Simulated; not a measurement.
**Straining TiGa₃**

Computed with DFT r2SCAN, scalar-relativistic, plane waves, PAW. Run with 500 eV cutoff, 10×10×4 k-mesh, Gaussian smearing of 0.10 eV, no spin polarisation.

Starting point, cell and atoms relaxed:

```xyz
8
Lattice="3.7614 0.0000 0.0000 0.0000 3.7614 0.0000 0.0000 0.0000 8.7325" Properties=species:S:1:pos:R:3 pbc="T T T"
Ti    0.0000    0.0000    0.0000
Ti    1.8807    1.8807    4.3662
Ga    1.8807    1.8807    0.0000
Ga    0.0000    1.8807    2.1831
Ga    1.8807    0.0000    2.1831
Ga    0.0000    0.0000    4.3662
Ga    1.8807    0.0000    6.5494
Ga    0.0000    1.8807    6.5494
```

Deformation: biaxial strain in the a-b plane, with the length and tilt of c and the atoms relaxed, all within the symmetry that the strain leaves. Energies are extrapolated to zero smearing. Stress is positive in compression, on the Cartesian axes of the cell above.

Strains computed: -3.0, -2.0, -1.0, +1.0, +2.0, +3.0 %.

(1) At which strain does the energy stand 26.0 meV/atom over the relaxed crystal with σxx = 9.81, σyy = 9.81, σzz = -0.01 GPa?

## Answers

(1) -3.0 %.

Wall times with 8 atoms in the input, where recorded: r2SCAN single point, 30 s; r2SCAN cell relaxation (6 runs), 96 s to 1.9 min each. They ran on one thread of Intel Xeon 6975P-C (Granite Rapids). The times give a sense of scale, and aren't a controlled comparison. The hosts were shared with other jobs. The program was a development build.
